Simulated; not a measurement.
# BaO2: lattice vibrations and screening

This session takes BaO2 and sets out to find the equilibrium cell, tighten the relaxation for response calculations, compute the phonons at Γ and, if it has a gap, its response to an electric field and read the electric field gradients at the nuclei.

Program: an electronic-structure code. Level of theory: DFT PBE, scalar-relativistic, plane waves, PAW. These are calculated values, not measurements.

**Experimental background.**

From a printed reference work, data compilation, for a bulk crystal of BaO2 at 298.15 K: lattice constant a 3.8154 Å; lattice constant c 6.8513 Å.

The runs below are set against these values where they give the same quantity.

## (1) The system as given

It takes space group I4/mmm (No. 139, tetragonal). Conventional cell: a = 3.802 Å, b = 3.802 Å, c = 6.779 Å, α = 90.00°, β = 90.00°, γ = 90.00°. Ba (site symmetry 4/mmm) is surrounded by 10 O at 2.65 to 2.79 Å. O (site symmetry 4mm) has 1 O at 1.48 Å as nearest neighbours.

As a file:

```xyz
3
Lattice="-1.9008 1.9008 3.3893 1.9008 -1.9008 3.3893 1.9008 1.9008 -3.3893" Properties=species:S:1:pos:R:3 pbc="T T T"
Ba    0.0000    0.0000    0.0000
O     0.0000    0.0000    2.6484
O     0.0000    0.0000    4.1302
```

Source of the structure: the Crystallography Open Database.

## (2) Probe: one point at the start

Input file input.yaml:

```yaml
crystal:
  lattice:
    - [-1.9008, 1.9008, 3.3893]
    - [1.9008, -1.9008, 3.3893]
    - [1.9008, 1.9008, -3.3893]
  atoms:
    - { symbol: Ba, position: [0.0, 0.0, 0.0] }
    - { symbol: O, position: [0.3907, 0.3907, 0.0] }
    - { symbol: O, position: [0.6093, 0.6093, 0.0] }
basis:
  ecutwfc: 420
kpoints:
  mp_grid: { grid: [6, 6, 6] }
hamiltonian:
  xc: pbe
scf:
  occupations: { method: gaussian, width: 0.1 }
output:
  forces: true
  stress: true
  eigenvalues: true
```

Run with:

```bash
$ dft run input.yaml --threads 1 --pin off --max-ram 2560MiB --backend cpu --events-out ev --progress --plain --runs-dir out
```

Standard output, cut to the lines that bear on the results:

```text
[...]
SCF converged after 7 iterations
Free energy (F): -7085.105110 eV
[...]
E sigma→0 (E₀):  -7085.105110 eV
Fermi energy:    9.925409 eV
[...]
--- Forces (eV/Å), atoms counted from 1 ---
  atom   1  Ba     0.00000000     0.00000000     0.00000000
  atom   2  O      0.00000000    -0.00000000    -0.07234904
  atom   3  O      0.00000000    -0.00000000     0.07234904
[...]
--- Stress (GPa, compression-positive) ---
        2.517714      -0.000000       0.000000
       -0.000000       2.517714      -0.000000
       -0.000000       0.000000       3.701131
  P = ⅓ Tr σ = 2.9122 GPa (29.122 kbar)
--- Band table (eV; the first three rows and the last of 30) ---
  k-point 0: bands = ["-17.3910", "-11.8571", "-5.5879", "-2.0935", "-2.0878", "-2.0878", "2.4968", "5.2683", "5.2683", "7.6314", "7.6314", "12.2212", "13.5611", "13.9340", "16.1703"]
[...]
```

Wall time 1.7 s (1 thread of Arm Neoverse V1, shared host); peak memory 0.3 GiB.

Read-out: pressure 2.9 GPa, largest force 0.07 eV/Å, gap on this mesh 2.26 eV. The gap decides the next run's mesh: 10×10×10 points and a smearing of 0.02 eV.

## (3) The relaxation

Edit input.yaml of step 2 so:

```diff
@@ -12,3 +12,3 @@
 kpoints:
-  mp_grid: { grid: [6, 6, 6] }
+  mp_grid: { grid: [10, 10, 10] }
 hamiltonian:
@@ -16,3 +16,3 @@
 scf:
-  occupations: { method: gaussian, width: 0.1 }
+  occupations: { method: gaussian, width: 0.02 }
 output:
@@ -21 +21,10 @@
   eigenvalues: true
+  write_density: true
+  write_potential: true
+  elf: true
+  volumetric_format: npy
+relax:
+  adjacent_minimum: "off"
+  f_tol: 0.005
+  max_steps: 80
+  cell: { stress_tol: 0.05 }
```

Run with:

```bash
$ dft run input.yaml --threads 1 --pin off --max-ram 2560MiB --backend cpu --events-out ev --progress --plain --runs-dir out
```

Standard output:

```text
Warning: RAYON_NUM_THREADS=1 ignored (pool sized by the plan → 1); use --threads N
Engine: dft, aarch64-unknown-linux-gnu
Pseudopotentials: kind: paw
Pseudopotential: Ba, paw, valence charge 10, recommended cutoff 420 eV (normal), Ba.paw
Pseudopotential: O, paw, valence charge 6, recommended cutoff 420 eV (normal), O.paw
Functional definition: PBE
  parameter kappa = 0.804
  parameter beta = 0.06672455060314922
  exchange = pbe_x(kappa = kappa, mu = beta*pi^2/3)
  correlation = pbe_c(beta = beta)
Crystal: 3 atoms, lattice volume = 48.983 Å³
Basis set: ecut = 420 eV, 959 PW (Γ), exchange–correlation on 60×60×60 points (8 copies of the dense FFT grid, shifted against one another)
Bands: 15, of which v1, the nominal top of the filled ones, is band 11 counted from 1 (10 counted from 0)
Symmetry: 16 space group operations
Space group: I4/mmm (ITA 139), of the structure as read, at distance tolerance 3.7e-5 Å
k-points: 102 of 1000
Non-local potential: Ba, projectors of the file, l = 0: 3, l = 1: 2, l = 2: 2, l = 3: 2
Non-local potential: O, projectors of the file, l = 0: 2, l = 1: 2, l = 2: 1
PAW form: soft (Blöchl's): semilocal exchange-correlation on the pseudo side does not see the compensation charge
PAW one-centre angular grid: Ba, 194 points (default); XC on 64 Gauss nodes
PAW one-centre angular grid: O, 110 points (default); XC on 64 Gauss nodes
Initial density: superposition of atomic densities (neutral atoms: chi_scale 0, normalization atom), corrected by the library's trained network
Initial wavefunctions: pseudopotential atomic-orbital guess
Functional: x = pbe(κ = 0.804, μ = 0.2195149727645171), c = pbe(β = 0.06672455060314922)
SCF iter   1: F=—  HF=-7085.103643 eV  |F-HF|=—  |Δ(HF+E_count)|=         —  Δρ=2.65e-3  dr2=1.88e-3  ethr=1.77e-3  ⟨swp⟩=8.3  Hψ=11419  notcnv=0
preconditioner: auto → none  [insulator: Δε(μ)=2.246 eV  Ē_g=13.994 eV  σ=0.020 eV  W_gap=1.00  n_scr=14 (ndim 8)  ℏωp=23.7 eV  f_vac=0.009  D(μ)=0.00/eV (n_scr^D=0)  ε∞_Penn≈3.9]
SCF iter   2: F=—  HF=-7085.104832 eV  |F-HF|=—  |Δ(HF+E_count)|=   1.19e-3  Δρ=1.43e-3  dr2=6.33e-4  ethr=8.53e-6  ⟨swp⟩=2.5  Hψ=3550  notcnv=0
SCF iter   3: F=—  HF=-7085.105450 eV  |F-HF|=—  |Δ(HF+E_count)|=   6.18e-4  Δρ=9.67e-4  dr2=3.85e-4  ethr=2.88e-6  ⟨swp⟩=2.2  Hψ=2968  notcnv=0
SCF iter   4: F=—  HF=-7085.105353 eV  |F-HF|=—  |Δ(HF+E_count)|=   9.66e-5  Δρ=2.58e-4  dr2=2.24e-5  ethr=1.75e-6  ⟨swp⟩=2.0  Hψ=2037  notcnv=0
SCF iter   5: F=—  HF=-7085.105335 eV  |F-HF|=—  |Δ(HF+E_count)|=   1.86e-5  Δρ=5.85e-5  dr2=1.81e-6  ethr=1.02e-7  ⟨swp⟩=2.1  Hψ=2495  notcnv=0
SCF iter   6: F=—  HF=-7085.105335 eV  |F-HF|=—  |Δ(HF+E_count)|=   2.48e-7  Δρ=1.94e-5  dr2=2.37e-7  ethr=8.22e-9  ⟨swp⟩=2.1  Hψ=2046  notcnv=0
SCF iter   7: F=-7085.105334 eV  HF=-7085.105335 eV  |F-HF|=1.99e-8  |Δ(HF+E_count)|=   3.80e-8  Δρ=6.57e-6  dr2=2.57e-8  ethr=4.55e-10  ⟨swp⟩=8.7  Hψ=10508  notcnv=0
SCF 1 converged in 7 iterations: F = -7085.105334 eV  dr2 = 2.57e-8
relax step   1: F+E_penalty+E_count = -7085.10533448 eV  Δ(F+E_penalty+E_count) = +0.000e0 eV  max|allowed force component| = 7.245e-2 eV/Å  Δτ_max = 0.0000 Å  P = +2.916 GPa  Ω = 48.983 Å³  (7 SCF iters, dr2 threshold 1.00e-7 eV, accepted)
Crystal: 3 atoms, lattice volume = 53.396 Å³
Basis set: ecut = 420 eV, 1055 PW (Γ), exchange–correlation on 60×60×60 points (8 copies of the dense FFT grid, shifted against one another)
Initial density: handed on by an earlier stage of this run
Initial wavefunctions: those handed on with the density
iter 1 solved again at ethr=2.05e-4 eV; its pass at ethr=3.10e-3 eV (dr2=4.52e-2 eV) is discarded
SCF iter   1: F=—  HF=-7085.083246 eV  |F-HF|=—  |Δ(HF+E_count)|=         —  Δρ=1.25e-2  dr2=4.50e-2  ethr=2.05e-4  ⟨swp⟩=1.2  Hψ=12577  notcnv=0
preconditioner: auto → none  [insulator: Δε(μ)=2.404 eV  Ē_g=13.737 eV  σ=0.020 eV  W_gap=1.00  n_scr=14 (ndim 8)  ℏωp=22.7 eV  f_vac=0.016  D(μ)=0.00/eV (n_scr^D=0)  ε∞_Penn≈3.7]
SCF iter   2: F=—  HF=-7085.077235 eV  |F-HF|=—  |Δ(HF+E_count)|=   6.01e-3  Δρ=7.05e-3  dr2=1.70e-2  ethr=2.05e-4  ⟨swp⟩=3.3  Hψ=3032  notcnv=0
SCF iter   3: F=—  HF=-7085.073887 eV  |F-HF|=—  |Δ(HF+E_count)|=   3.35e-3  Δρ=3.18e-3  dr2=1.06e-3  ethr=7.71e-5  ⟨swp⟩=2.9  Hψ=2787  notcnv=0
SCF iter   4: F=—  HF=-7085.074460 eV  |F-HF|=—  |Δ(HF+E_count)|=   5.73e-4  Δρ=7.00e-4  dr2=5.99e-5  ethr=4.81e-6  ⟨swp⟩=2.3  Hψ=2958  notcnv=0
SCF iter   5: F=—  HF=-7085.074486 eV  |F-HF|=—  |Δ(HF+E_count)|=   2.58e-5  Δρ=5.05e-5  dr2=8.25e-7  ethr=2.72e-7  ⟨swp⟩=2.3  Hψ=2467  notcnv=0
SCF iter   6: F=-7085.074488 eV  HF=-7085.074488 eV  |F-HF|=4.61e-8  |Δ(HF+E_count)|=   1.69e-6  Δρ=7.40e-6  dr2=1.95e-8  ethr=1.36e-9  ⟨swp⟩=12.8  Hψ=14857  notcnv=0
SCF 2 converged in 6 iterations: F = -7085.074488 eV  dr2 = 1.95e-8
  Residual-converged pass: ⟨swp⟩=1.0  Hψ=1941  notcnv=0  max |occ|·‖R‖ = 7.0e-9 eV (tolerance 1.0e-8 eV)  dr2=1.95e-8  dr2_onsite=5.16e-10  max |Δocc| = 0.0e0
relax step   2: F+E_penalty+E_count = -7085.07448786 eV  Δ(F+E_penalty+E_count) = +3.085e-2 eV  max|allowed force component| = 2.653e-1 eV/Å  Δτ_max = 0.0207 Å  P = -3.270 GPa  Ω = 53.396 Å³  energy of the carried Pulay correction = -1.330e-2 eV  (6 SCF iters, dr2 threshold 3.00e-7 eV, rejected (line search))
Crystal: 3 atoms, lattice volume = 50.675 Å³
Basis set: ecut = 420 eV, 1007 PW (Γ), exchange–correlation on 60×60×60 points (8 copies of the dense FFT grid, shifted against one another)
iter 1 solved again at ethr=6.35e-5 eV; its pass at ethr=3.10e-3 eV (dr2=1.40e-2 eV) is discarded
SCF iter   1: F=—  HF=-7085.118746 eV  |F-HF|=—  |Δ(HF+E_count)|=         —  Δρ=7.07e-3  dr2=1.38e-2  ethr=6.35e-5  ⟨swp⟩=1.2  Hψ=12084  notcnv=0
preconditioner: auto → none  [insulator: Δε(μ)=2.166 eV  Ē_g=13.827 eV  σ=0.020 eV  W_gap=1.00  n_scr=14 (ndim 8)  ℏωp=23.3 eV  f_vac=0.000  D(μ)=0.00/eV (n_scr^D=0)  ε∞_Penn≈3.8]
SCF iter   2: F=—  HF=-7085.115879 eV  |F-HF|=—  |Δ(HF+E_count)|=   2.87e-3  Δρ=2.61e-3  dr2=7.24e-4  ethr=6.27e-5  ⟨swp⟩=2.6  Hψ=2547  notcnv=0
SCF iter   3: F=—  HF=-7085.116038 eV  |F-HF|=—  |Δ(HF+E_count)|=   1.59e-4  Δρ=1.14e-3  dr2=1.31e-4  ethr=3.29e-6  ⟨swp⟩=1.5  Hψ=1960  notcnv=0
SCF iter   4: F=—  HF=-7085.116113 eV  |F-HF|=—  |Δ(HF+E_count)|=   7.47e-5  Δρ=5.37e-5  dr2=6.89e-7  ethr=5.95e-7  ⟨swp⟩=2.9  Hψ=2702  notcnv=0
SCF iter   5: F=—  HF=-7085.116086 eV  |F-HF|=—  |Δ(HF+E_count)|=   2.70e-5  Δρ=1.09e-5  dr2=5.36e-8  ethr=3.13e-9  ⟨swp⟩=2.0  Hψ=2570  notcnv=0
SCF iter   6: F=—  HF=-7085.116086 eV  |F-HF|=—  |Δ(HF+E_count)|=   4.94e-8  Δρ=1.70e-6  dr2=1.32e-9  ethr=2.44e-10  ⟨swp⟩=2.0  Hψ=2422  notcnv=0
SCF iter   7: F=—  HF=-7085.116086 eV  |F-HF|=—  |Δ(HF+E_count)|=   1.30e-9  Δρ=4.43e-7  dr2=6.68e-11  ethr=5.98e-12  ⟨swp⟩=2.0  Hψ=2588  notcnv=0
SCF iter   8: F=-7085.116086 eV  HF=-7085.116086 eV  |F-HF|=9.09e-13  |Δ(HF+E_count)|=  9.09e-13  Δρ=8.01e-8  dr2=1.42e-12  ethr=1.00e-12  ⟨swp⟩=6.6  Hψ=7876  notcnv=0
SCF 3 converged in 8 iterations: F = -7085.116086 eV  dr2 = 1.42e-12
relax step   3: F+E_penalty+E_count = -7085.11608595 eV  Δ(F+E_penalty+E_count) = -1.075e-2 eV  max|allowed force component| = 7.839e-2 eV/Å  Δτ_max = 0.0086 Å  P = +0.178 GPa  Ω = 50.675 Å³  energy of the carried Pulay correction = -5.242e-3 eV  (8 SCF iters, accepted)
[... 12 lines left out ...]
relax step   4: F+E_penalty+E_count = -7085.11518783 eV  Δ(F+E_penalty+E_count) = +8.981e-4 eV  max|allowed force component| = 2.639e-1 eV/Å  Δτ_max = 0.0039 Å  P = -0.295 GPa  Ω = 50.762 Å³  energy of the carried Pulay correction = -5.505e-3 eV  (6 SCF iters, dr2 threshold 3.00e-7 eV, rejected (line search))
[... 11 lines left out ...]
relax step   5: F+E_penalty+E_count = -7085.11659319 eV  Δ(F+E_penalty+E_count) = -5.072e-4 eV  max|allowed force component| = 1.500e-2 eV/Å  Δτ_max = 0.0002 Å  P = +0.010 GPa  Ω = 50.733 Å³  energy of the carried Pulay correction = -5.418e-3 eV  (7 SCF iters, accepted)
[... 12 lines left out ...]
relax step   6: F+E_penalty+E_count = -7085.11668885 eV  Δ(F+E_penalty+E_count) = -9.566e-5 eV  max|allowed force component| = 2.773e-2 eV/Å  Δτ_max = 0.0015 Å  P = -0.046 GPa  Ω = 50.785 Å³  energy of the carried Pulay correction = -5.576e-3 eV  (6 SCF iters, dr2 threshold 2.34e-7 eV, accepted)
[... 12 lines left out ...]
relax step   7: F+E_penalty+E_count = -7085.11672728 eV  Δ(F+E_penalty+E_count) = -3.842e-5 eV  max|allowed force component| = 2.439e-5 eV/Å  Δτ_max = 0.0013 Å  P = +0.002 GPa  Ω = 50.788 Å³  energy of the carried Pulay correction = -5.585e-3 eV  (6 SCF iters, accepted)
[... 9 lines left out ...]
relax step   8: F+E_penalty+E_count = -7085.12265114 eV  Δ(F+E_penalty+E_count) = -5.924e-3 eV  max|allowed force component| = 3.352e-3 eV/Å  Δτ_max = 0.0000 Å  P = +0.203 GPa  Ω = 50.788 Å³  stress off target by 2.72e-1 GPa  SCF on the basis re-selected at this cell (its energy is not comparable with the rows above)  (6 SCF iters)
[... 13 lines left out ...]
relax step   9: F+E_penalty+E_count = -7085.12232140 eV  Δ(F+E_penalty+E_count) = +3.297e-4 eV  max|allowed force component| = 1.621e-4 eV/Å  Δτ_max = 0.0004 Å  P = +0.014 GPa  Ω = 50.906 Å³  energy of the carried Pulay correction = -4.543e-4 eV  (6 SCF iters, dr2 threshold 1.85e-7 eV, accepted)
iter 1 solved again at ethr=1.45e-6 eV; its pass at ethr=3.10e-3 eV (dr2=3.18e-4 eV) is discarded
SCF iter   1: F=—  HF=-7085.122811 eV  |F-HF|=—  |Δ(HF+E_count)|=         —  Δρ=7.09e-5  dr2=1.09e-7  ethr=1.45e-6  ⟨swp⟩=2.2  Hψ=14763  notcnv=0
eigensolver tolerance schedule: the retry pair's looser diagonalisation over-reported the residual by 2918.83 of it (diagonalisation noise at an unbounded share of the residual, at the tolerance the schedule requests for it); recorded, not acted on — ethr = c·dr2/N_el stays at c = 1.0e-1
preconditioner: auto → none  [insulator: Δε(μ)=2.312 eV  Ē_g=13.827 eV  σ=0.020 eV  W_gap=1.00  n_scr=14 (ndim 8)  ℏωp=23.3 eV  f_vac=0.005  D(μ)=0.00/eV (n_scr^D=0)  ε∞_Penn≈3.8]
SCF iter   2: F=—  HF=-7085.122811 eV  |F-HF|=—  |Δ(HF+E_count)|=   2.32e-7  Δρ=3.51e-5  dr2=2.59e-8  ethr=4.95e-10  ⟨swp⟩=2.1  Hψ=2667  notcnv=0
SCF iter   3: F=—  HF=-7085.122821 eV  |F-HF|=—  |Δ(HF+E_count)|=   9.77e-6  Δρ=1.10e-5  dr2=2.38e-9  ethr=1.18e-10  ⟨swp⟩=2.0  Hψ=1961  notcnv=0
SCF iter   4: F=—  HF=-7085.122822 eV  |F-HF|=—  |Δ(HF+E_count)|=   1.06e-6  Δρ=4.46e-7  dr2=6.43e-11  ethr=1.08e-11  ⟨swp⟩=2.1  Hψ=2429  notcnv=0
iter 5 did not close the SCF: its close was put off for the readings that it lacked (scf_convergence_deferred on its scf_iter line)
SCF iter   5: F=-7085.122822 eV  HF=-7085.122822 eV  |F-HF|=3.09e-11  |Δ(HF+E_count)|=  4.05e-10  Δρ=1.21e-7  dr2=4.74e-12  ethr=1.00e-12  ⟨swp⟩=1.1  Hψ=1597  notcnv=0
SCF iter   6: F=-7085.122822 eV  HF=-7085.122822 eV  |F-HF|=9.09e-13  |Δ(HF+E_count)|=  3.37e-11  Δρ=2.25e-8  dr2=1.90e-13  ethr=1.00e-12  ⟨swp⟩=4.0  Hψ=6818  notcnv=0
SCF 10 converged in 6 iterations: F = -7085.122822 eV  dr2 = 1.90e-13
relax step  10: F+E_penalty+E_count = -7085.12282228 eV  Δ(F+E_penalty+E_count) = -5.009e-4 eV  max|allowed force component| = 1.010e-4 eV/Å  Δτ_max = 0.0000 Å  P = +0.023 GPa  Ω = 50.906 Å³  stress off target by 3.18e-2 GPa  SCF on the basis re-selected at this cell (its energy is not comparable with the rows above)  (6 SCF iters)
basis re-selected at this cell: Δ(F+E_penalty+E_count) = -5.009e-4 eV, ΔP = +0.009 GPa vs the last step (what re-selecting the basis moved, of the pressure what is left beyond the Pulay correction that the steps carried, after the strain that the cell walked since its last selection, with what the two solves' SCF thresholds leave and, on support functions, any second-order correction that the steps lacked; it is no measure of the basis error at this ecutwfc). This SCF's stress stands 3.18e-2 GPa from its target on what of the cell is left free (relax.cell.stress_tol is 5.00e-2 GPa) and its largest allowed force component is 1.01e-4 eV/Å (relax.f_tol is 5.00e-3 eV/Å): within both
SCF converged after 6 iterations
Free energy (F): -7085.122822 eV
Harris-Foulkes:  -7085.122822 eV  (|F-HF|=9.09e-13)
Internal energy: -7085.122822 eV  (E = F + TS)
E sigma→0 (E₀):  -7085.122822 eV
Fermi energy:    9.493272 eV
--- Per-component energies (eV) ---
  E_band       = -35.689857
  E_kinetic    = 517.587931
  E_local      = -981.959417  (includes V_loc(G=0)·N_el)
  E_nonlocal   = 153.299163
  E_hartree    = 353.094555
  E_xc         = -316.753542
  E_vxc        = -325.318247  (∫ρ·V_xc dr)
  E_paw        = -5540.559243  (= ΣΔE_a)
  E_vpaw       = -105.493187  (= ΣTr[D̂ρ^β])
  E_aug_tail   = 0.004778  (compensation charges beyond the density's cutoff)
  E_ewald      = -1269.837047
  E_smearing   = -0.000000  (= −TS)
  E_closure    = -0.000000  (closes the sum)
  Σ components = -7085.122822   (vs F -7085.122822, Δ=0.00e0)
--- Forces (eV/Å), atoms counted from 1 ---
  atom   1  Ba    -0.00000000    -0.00000000     0.00000000
  atom   2  O      0.00000000    -0.00000000    -0.00010102
  atom   3  O     -0.00000000     0.00000000     0.00010102
  max |Σ_I F_I| component: 2.17e-18 eV/Å
--- Stress (GPa, compression-positive) ---
        0.031761      -0.000000      -0.000000
       -0.000000       0.031761       0.000000
       -0.000000       0.000000       0.005941
  P = ⅓ Tr σ = 0.0232 GPa (0.232 kbar)
--- Band table (eV; the first three rows and the last of 102) ---
  k-point 0: bands = ["-17.9162", "-12.1772", "-5.9956", "-2.7040", "-2.6672", "-2.6672", "2.2061", "4.8882", "4.8882", "7.2850", "7.2850", "11.7110", "12.9666", "13.3134", "15.2710"]
  k-point 1: bands = ["-17.8801", "-12.2297", "-6.0203", "-2.7564", "-2.7051", "-2.5971", "2.2527", "4.4822", "4.9046", "7.1693", "7.4720", "12.1304", "13.2818", "13.4740", "15.2649"]
  k-point 2: bands = ["-17.7887", "-12.3354", "-6.0952", "-2.9811", "-2.6771", "-2.6127", "2.3811", "3.9589", "4.9679", "6.8841", "7.8780", "13.1974", "13.2820", "14.2975", "14.8750"]
  k-point 101: bands = ["-17.7656", "-12.2648", "-7.0297", "-2.8878", "-2.8878", "-2.0800", "3.1302", "4.8812", "4.8812", "8.3371", "8.3371", "10.6494", "12.4769", "14.1609", "16.2526"]
--- Relaxed structure (8 steps of the walk, 6 accepted, 2 SCFs on fresh bases) ---
  F+E_penalty+E_count = -7085.12282228 eV   max|allowed force component| = 1.010e-4 eV/Å   (the final SCF, on the basis selected at the relaxed cell)
  cell:  # Å, volume = 50.9056 Å³
    - [-1.9173446290300171, 1.9173446290300171, 3.4618286892254404]
    - [1.9173446290300171, -1.9173446290300171, 3.4618286892254404]
    - [1.9173446290300171, 1.9173446290300171, -3.4618286892254404]
  atoms:
    - { symbol: Ba, position: [8.530392096582416e-20, 8.53039209658241e-20, -6.279857586884499e-35] }
    - { symbol: O, position: [0.3922837500789164, 0.3922837500789164, 2.8326405912986013e-35] }
    - { symbol: O, position: [0.6077162499210835, 0.6077162499210835, 2.8656728114194277e-35] }
```

Wall time 56 s (1 thread of Arm Neoverse V1, shared host); peak memory 0.38 GiB.

Relaxation path:

| step | E - E(step 1) (eV/cell) | largest force component (eV/Å) | pressure (GPa) | volume (Å³) |
| --- | --- | --- | --- | --- |
| 1 | 0.0000 | 0.0724 | 2.92 | 48.98 |
| 2 | 0.0308 | 0.2653 | -3.27 | 53.40 |
| 3 | -0.0108 | 0.0784 | 0.18 | 50.68 |
| 4 | -0.0099 | 0.2639 | -0.29 | 50.76 |
| 5 | -0.0113 | 0.0150 | 0.01 | 50.73 |
| 6 | -0.0114 | 0.0277 | -0.05 | 50.79 |
| 7 | -0.0114 | 0.0000 | 0.00 | 50.79 |
| 8 | -0.0173 | 0.0034 | 0.20 | 50.79 |
| 9 | -0.0170 | 0.0002 | 0.01 | 50.91 |
| 10 | -0.0175 | 0.0001 | 0.02 | 50.91 |

Step 1 is the start. Steps 8, 10 each repeat the geometry before them on a plane-wave basis chosen anew, so the energy can jump there without any move. Steps 2, 4 were tried and not accepted.

Lengths and angles in the start's conventional setting:

|  | before | after | change |
| --- | --- | --- | --- |
| a (Å) | 3.802 | 3.835 | +0.9 % |
| b (Å) | 3.802 | 3.835 | +0.9 % |
| c (Å) | 6.779 | 6.924 | +2.1 % |
| volume (Å³/atom) | 16.33 | 16.97 | +3.9 % |
| shortest distance (Å) | 1.482 | 1.492 | +0.7 % |
| space group (0.01 Å) | I4/mmm | I4/mmm | same |

Forces and stress were held to the start's 16 operations: a distortion of lower symmetry was not tested.

The maps below are laid out on this run's own conventional cell (a, b, c = 3.835, 3.835, 6.924 Å).

Density in a lattice plane of the grid's cell (edges 3.83 and 6.92 Å, at 0.000 of the third edge), which holds Ba and O.

Values in e/Å³, 12 rows by 6 columns:
```
1.32 1.11 0.16 0.03 0.16 1.11
0.47 0.24 0.05 0.03 0.05 0.24
0.29 0.15 0.04 0.02 0.04 0.15
3.61 0.96 0.09 0.03 0.09 0.96
6.01 1.56 0.11 0.03 0.11 1.55
1.69 0.51 0.08 0.04 0.08 0.51
6.01 1.55 0.11 0.03 0.11 1.56
3.61 0.96 0.09 0.03 0.09 0.96
0.29 0.15 0.04 0.02 0.04 0.15
0.47 0.24 0.05 0.03 0.05 0.24
1.32 1.11 0.16 0.03 0.16 1.11
0.19 1.35 0.28 0.04 0.28 1.35
```
Columns run along the first of these edges and rows up along the second, over one cell in 6 and 12 even steps from the bottom left corner. Atoms in the plane (fractional): Ba at (0.00, 0.00), O at (0.00, 0.39), O at (0.00, 0.61).

ELF in the same plane.

Ten even steps from '0' (0.01) to '9' (0.88):
```
14898300038984
89996100016999
98752000002578
11100000000011
22210000000122
77864100014687
68996200026998
36996100016996
56752000002576
76310000000136
56752000002576
36996100016996
68996200026998
77864100014687
22210000000122
11100000000011
98752000002578
89996100016999
14898300038984
00699400049960
```
Columns run along the first of these edges and rows up along the second, over one cell in 14 and 20 even steps from the bottom left corner. Atoms in the plane (fractional): Ba at (0.00, 0.00), O at (0.00, 0.39), O at (0.00, 0.61).

Both are smooth fields of the valence electrons: close to the nuclei they are not physical.

The highest ELF values outside the cores: 0.89 beside O, off the lines to its neighbours, 0.6 Å from O; 0.69 on the O–O line, 0.7 Å from O.

(Part 1 of 3 ends here.)
